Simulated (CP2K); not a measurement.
CoO under changes of volume

One of the cells (9.684 Å³/atom); the others are scaled copies at fixed shape and fractional positions:

```xyz
2
Lattice="3.0144 0.0000 0.0000 1.5072 2.6105 0.0000 1.5072 0.8702 2.4612" Properties=species:S:1:pos:R:3 pbc="T T T"
Co    0.0000    0.0000    0.0000
O     3.0144    1.7404    1.2306
```

* Program: CP2K 2026.2
* Functional: PBE
* Potentials or basis: POTENTIAL_UZH Co GTH-PBE-q17, O GTH-PBE-q6; TZVP-MOLOPT-PBE-GTH basis
* Density cutoff: 11565 eV
* k mesh: 11 × 11 × 11
* Occupations: fermi-dirac, width 0.05 eV
* Spin: collinear spin, ferromagnetic start
* Starting moments: [2.0, 0.0] μB

```tsv
volume (Å³/atom)	energy over the lowest point (meV/atom)	pressure (GPa)	moment (μB per cell)
9.103	20.77	12.3	2.93
9.297	8.62	7.8	2.97
9.490	1.81	3.6	2.99
9.684	0.00	-0.3	2.99
9.878	2.71	-3.8	3.00
10.071	9.48	-6.9	3.00
10.265	?	?	?
```

What does the run at 10.265 Å³/atom give?

Energy over the lowest point 19.88 meV/atom; pressure -9.8 GPa; moment 3.00 μB per cell.

Worked out: A Birch-Murnaghan fit of order 3 (a polynomial in V^(-2/3)) to the other rows has its minimum at 9.66 Å³/atom with B0 = V·E''(V) = 188 GPa and B' = 3.4. It gives 20.11 meV/atom at 10.265 Å³/atom, against the run's 19.88, and -dE/dV = -10.2 GPa, against -9.8. A parabola through the other rows of the moment, of slope -0.0901 μB per Å³/atom there, extrapolates to 2.98 μB, against the run's 3.00.

Energies are extrapolated to zero smearing.

Caveats: the basis of atomic orbitals isn't converged, which shifts pressures, moduli and gaps; a cell with one magnetic atom can't hold antiferromagnetic order, which such compounds often take.

Time and hardware: 7 timed runs behind this (PBE single point; inputs of 2 atoms) needed 4.4 to 12 min of wall time each (median 4.7 min), on one thread of Arm Neoverse V1. Launch command: `OMP_NUM_THREADS=1 cp2k.psmp -i coo_eos.inp -o coo_eos.out`. The hosts were shared with other jobs, which can slow a run.
